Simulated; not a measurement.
The following input was run with an electronic-structure code.

```yaml
crystal:
  lattice:
    - [0.0, 3.6740652, 3.6740652]
    - [3.6740652, 0.0, 3.6740652]
    - [3.6740652, 3.6740652, 0.0]
  atoms:
    - { symbol: Na, position: [0.0, 0.0, 0.0] }
    - { symbol: Na, position: [0.25, 0.25, 0.25] }
    - { symbol: In, position: [0.5, 0.5, 0.5] }
    - { symbol: In, position: [0.75, 0.75, 0.75] }
basis:
  ecutwfc: 420
kpoints:
  mp_grid: { grid: [10, 10, 10] }
hamiltonian:
  xc: pbesol
scf:
  occupations: { method: gaussian, width: 0.1 }
output:
  forces: true
  stress: true
  eigenvalues: true
  populations: true
```

It can be run as
```bash
dft run input.yaml --threads 1 --pin off --backend cpu --events-out ev --progress --plain --runs-dir out  # memory cap (--max-ram) not shown
```

Level of theory: DFT PBEsol, scalar-relativistic, plane waves, PAW.

Abridged output (final results; tables in files aren't shown):

```
SCF 1 converged in 7 iterations: F = -14003.184006 eV  dr2 = 4.56e-9
SCF converged after 7 iterations
Free energy (F): -14003.184006 eV
Harris-Foulkes:  -14003.184006 eV  (|F-HF|=2.38e-9)
Internal energy: -14003.179201 eV  (E = F + TS)
E sigma→0 (E₀):  -14003.181603 eV
Entropy (-TS):   -0.004804 eV (-1.201 meV/atom)
Fermi energy:    7.298163 eV
--- Per-component energies (eV) ---
  E_band       = -505.243726
  E_kinetic    = 726.815751
  E_local      = -4808.555005  (includes V_loc(G=0)·N_el)
  E_nonlocal   = 966.092076
  E_hartree    = 1794.177717
  E_xc         = -504.606077
  E_vxc        = -300.031947  (∫ρ·V_xc dr)
  E_paw        = -8671.213881  (= ΣΔE_a)
  E_vpaw       = -677.918625  (= ΣTr[D̂ρ^β])
  E_aug_tail   =  0.000000  (compensation charges beyond the density's cutoff)
  E_ewald      = -3506.470975
  E_core_change = 0.581193  (= ΣΔE_core)
  E_smearing   = -0.004804  (= −TS)
--- Forces (eV/Å), atoms counted from 1 ---
  atom   1  Na     0.00000000     0.00000000     0.00000000
  atom   2  Na     0.00000000     0.00000000     0.00000000
  atom   3  In     0.00000000     0.00000000     0.00000000
  atom   4  In     0.00000000     0.00000000     0.00000000
--- Stress (GPa, compression-positive) ---
       -0.373927       0.000000       0.000000
        0.000000      -0.373927       0.000000
        0.000000       0.000000      -0.373927
  P = ⅓ Tr σ = -0.3739 GPa (-3.739 kbar)
--- Band table (eV; the first three rows and the last of 47) ---
  k-point 0: bands = ["-45.3856", "-45.3743", "-17.4964", "-17.4964", "-17.4964", "-17.4504", "-17.4504", "-17.4504", "-7.3487", "-7.3487", "-7.3487", "-7.3222", "-7.3222", "-7.1154", "-7.1154", "-7.1154", "-7.0941", "-7.0941", "-0.7783", "6.5946", "7.8838", "7.8838", "7.8838", "8.7110", "8.7110", "8.7110", "10.3301"]
  k-point 1: bands = ["-45.3854", "-45.3745", "-17.4970", "-17.4970", "-17.4965", "-17.4505", "-17.4498", "-17.4498", "-7.3555", "-7.3555", "-7.3477", "-7.3132", "-7.3132", "-7.1220", "-7.1220", "-7.1170", "-7.0887", "-7.0887", "-0.6986", "5.9625", "7.6435", "7.6435", "7.6584", "8.9935", "8.9935", "9.2543", "10.8843"]
  k-point 2: bands = ["-45.3848", "-45.3751", "-17.4986", "-17.4986", "-17.4967", "-17.4508", "-17.4483", "-17.4483", "-7.3649", "-7.3649", "-7.3450", "-7.2986", "-7.2986", "-7.1323", "-7.1323", "-7.1214", "-7.0809", "-7.0809", "-0.4634", "4.8368", "7.2867", "7.2867", "7.3173", "9.3617", "9.3617", "10.1948", "11.3924"]
  k-point 46: bands = ["-45.3799", "-45.3799", "-17.5082", "-17.5082", "-17.4741", "-17.4741", "-17.4395", "-17.4395", "-7.3980", "-7.3980", "-7.2693", "-7.2693", "-7.2122", "-7.2122", "-7.1773", "-7.1773", "-7.0470", "-7.0470", "1.7816", "1.7816", "4.8685", "4.8685", "9.0058", "9.0058", "10.6089", "10.6089", "14.2741"]
--- Löwdin populations: 4 sites ---
  site symbol q [e]
     0     Na      8.3086
     1     Na      8.3086
     2     In     13.6639
     3     In     13.6639
  spilling = 0.001253 (of n_electrons = 44.000000)
```

The run converged.

The PBEsol single point behind this (4 atoms in its input) needed 5.7 s of wall time on one thread (processor not recorded). The program was a development build.
